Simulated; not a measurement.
## Calculated coordination and ¹⁷O quadrupole coupling for K2Ge2Pb2O7

Cell: a Materials Project structure (computed, not necessarily an observed phase), taken as it stands.

Space group P-3 (No. 147); a = 5.8856, c = 8.1086 Å, γ = 120.00°.

```
site  Wyckoff  site symmetry       x       y       z
   K       2d            3..  0.6667  0.3333  0.9204
  Ge       2c            3..  0.0000  0.0000  0.2774
  Pb       2d            3..  0.3333  0.6667  0.6182
  O7       6g              1  0.8201  0.1484  0.2090
 O10       1b           -3..  0.0000  0.0000  0.5000
```

One atom of each set is listed.

Computed with an electronic-structure code: DFT, PBE, plane waves and PAW, scalar-relativistic, 420 eV cutoff, Γ-centred 5×5×3 k-points, Fermi–Dirac smearing 0.02 eV.

Q(¹⁷O) = -25.58 mb.

Task: Order the O environments from the weakest to the strongest quadrupole coupling.
A. O7: 1 Ge at 1.77 Å, 1 Pb at 2.22 Å, angle 122°; also 3 K at 2.91–3.21 Å
B. O10: 2 Ge at 1.81 Å, angle 180°

Result: A (5.64 MHz, η = 0.57), B (8.43 MHz, η = 0.00).

An axis of threefold or higher order runs through O10, so V_zz lies along it and η is zero. Like point charges on the first shell alone (each adding as 1/d³) would give the same order.

Without spin–orbit coupling the gradients at and beside Pb can be off by some per cent, at some sites by more.

Cost: a run of the calculation behind this (13 atoms in its input) took 42 s of wall time on one thread of Arm Neoverse N1. Launch command: `dft run input.yaml --threads 1 --pin off --max-ram 2560MiB --backend cpu --events-out ev --progress --plain --runs-dir out`. The host was shared with other jobs. The program was a development build.
